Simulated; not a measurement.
## CaF2 with an F vacancy — gradients around a point defect

Defect: an F vacancy, cell charge +1, 47 atoms; a supercell of CaF2 (space group Pnma) built from a Materials Project structure (computed, not necessarily an observed phase), with all atoms left at the host's positions.

```cif
data_Ca16F31
_symmetry_space_group_name_H-M 'Cm'
_symmetry_Int_Tables_number 8
_cell_length_a 18.3346
_cell_length_b 7.1272
_cell_length_c 11.8582
_cell_angle_alpha 90.000
_cell_angle_beta 130.298
_cell_angle_gamma 90.000
loop_
_atom_site_label
_atom_site_type_symbol
_atom_site_symmetry_multiplicity
_atom_site_Wyckoff_symbol
_atom_site_fract_x
_atom_site_fract_y
_atom_site_fract_z
Ca1 Ca 4 b 0.5691 0.7500 0.5686
Ca2 Ca 4 b 0.0691 0.7500 0.0686
Ca5 Ca 2 a 0.1809 0.5000 0.4314
Ca6 Ca 2 a 0.6809 0.5000 0.9314
Ca7 Ca 2 a 0.6809 0.5000 0.4314
Ca8 Ca 2 a 0.6809 0.0000 0.9314
Ca9 Ca 4 b 0.4309 0.7500 0.6805
Ca10 Ca 4 b 0.4309 0.2500 0.1805
Ca13 Ca 2 a 0.3191 0.5000 0.3195
Ca14 Ca 2 a 0.3191 0.0000 0.8195
Ca15 Ca 2 a 0.3191 0.0000 0.3195
Ca16 Ca 2 a 0.8191 0.0000 0.8195
F17 F 4 b 0.2079 0.7500 0.3222
F18 F 4 b 0.7079 0.7500 0.8222
F21 F 2 a 0.5421 0.5000 0.6778
F22 F 2 a 0.0421 0.5000 0.1778
F23 F 2 a 0.5421 0.0000 0.6778
F24 F 2 a 0.5421 0.5000 0.1778
F25 F 4 b 0.2921 0.7500 0.6564
F26 F 4 b 0.2921 0.2500 0.1564
F29 F 2 a 0.4579 0.5000 0.3436
F30 F 2 a 0.4579 0.0000 0.8436
F31 F 2 a 0.9579 0.5000 0.3436
F32 F 2 a 0.4579 0.5000 0.8436
F33 F 2 a 0.8382 0.5000 0.0350
F34 F 2 a 0.3382 0.0000 0.5350
F35 F 2 a 0.3382 0.5000 0.0350
F36 F 4 b 0.4118 0.7500 0.4650
F37 F 4 b 0.9118 0.7500 0.9650
F40 F 2 a 0.1618 0.5000 0.1085
F41 F 2 a 0.6618 0.5000 0.6085
F42 F 2 a 0.1618 0.0000 0.1085
F43 F 2 a 0.1618 0.5000 0.6085
F44 F 4 b 0.5882 0.7500 0.8915
F45 F 4 b 0.0882 0.7500 0.3915
```

One atom of each set is listed; the run and its k-mesh use a cell of 47 atoms with edges of 9.84, 9.84, 9.84 Å.

The vacancy sits at fractional position (0.3382, 0.5000, 0.5350).

Level of theory: DFT, PBE, plane waves and PAW, scalar-relativistic, 420 eV cutoff, Γ-centred 3×3×3 k-points, Fermi–Dirac smearing 0.01 eV, cell charge +1.

V_zz is the principal component of the electric field gradient with the largest magnitude, η = (V_xx − V_yy)/V_zz and C_Q = eQV_zz/h.

Moments used: Q(43Ca) = -40.80 mb. A dash for C_Q marks nuclei without such a moment.

The last gradient column comes from a run on the pure host: its own cell of 12 atoms at the same lattice, PBE, 5×8×4 k-points, atoms as given. Small differences can come from the two k-meshes. Its pressure is 3 GPa.

Q: List the sites by distance from the defect with their parameters.

A: The run is not spin-polarised.

| site | atoms alike | distance (Å) | to the next image (Å) | V_zz (10²¹ V/m²) | η | C_Q (MHz) | V_zz (η) in the pure host |
| --- | --- | --- | --- | --- | --- | --- | --- |
| Ca5 | 1 | 2.29 | 7.49 | 3.50 | 0.24 | -3.45 | -1.76 (0.73) |
| Ca9 | 2 | 2.29 | 5.54 | 4.33 | 0.54 | -4.28 | -1.76 (0.73) |
| Ca13 | 1 | 2.34 | 7.50 | 4.85 | 0.24 | -4.78 | -1.76 (0.73) |
| F36 | 2 | 2.67 | 5.70 | -1.90 | 0.72 | – | 1.56 (0.17) |
| F17 | 2 | 2.73 | 5.73 | 2.43 | 0.46 | – | -1.52 (0.15) |
| F25 | 2 | 2.75 | 5.74 | 2.85 | 0.58 | – | -1.52 (0.15) |
| F32 | 1 | 2.80 | 7.39 | 2.84 | 0.89 | – | -1.52 (0.15) |
| F21 | 1 | 2.94 | 7.55 | -1.77 | 0.92 | – | -1.52 (0.15) |
| F34 | 1 | 3.56 | 3.56 | 1.32 | 0.79 | – | 1.56 (0.17) |
| Ca16 | 1 | 3.61 | 7.96 | -1.87 | 0.84 | 1.84 | -1.76 (0.73) |
| F40 | 1 | 3.86 | 6.48 | 1.56 | 0.44 | – | 1.56 (0.17) |
| F43 | 1 | 3.86 | 6.48 | 1.78 | 0.26 | – | 1.56 (0.17) |
| Ca10 | 2 | 5.74 | 6.00 | -1.74 | 0.83 | 1.72 | -1.76 (0.73) |
| F33 | 1 | 6.92 | 6.92 | 1.55 | 0.30 | – | 1.56 (0.17) |

The nearest sites are listed, then the nearest (where missing) and the farthest of each element: 14 of 35 sites, with |V_zz| up to 2.05 on the others.

Against the pure host, among the host's own atoms, the gradient tensor moves most on Ca5 at 2.29 Å, by 4.86 along its most changed direction (V_zz from -1.76 to 3.50); on F33, the farthest listed (6.92 Å), it moves by 0.12. On Ca9, Ca13, F36, F17, F25 and F32 the largest value lies along another axis than in the host, so the two V_zz can't be compared directly.

The defect repeats with the cell of 47 atoms, so it feels its images. F34, Ca10 and F33 lie about as near to a second image as to the first, so V_zz and η there (zeros too) aren't those beside a lone defect. A uniform background compensates the cell's charge. The neighbours have not yet relaxed around the defect (largest force 1.7 eV/Å), and relaxing can change the values around it severalfold. Where η is near 1 the sign of V_zz means little.

Of two timed runs behind this (inputs of 12 to 47 atoms), the shorter took 30 s of wall time and the longer 91 s, on 1 to 4 threads of Arm Neoverse V1 or Arm Neoverse V2. Launch command of the longer: `dft run input.yaml --threads 4 --pin off --max-ram 8192MiB --backend cpu --events-out ev --progress --plain --runs-dir out`. The machines were shared with other jobs. The program was a development build.
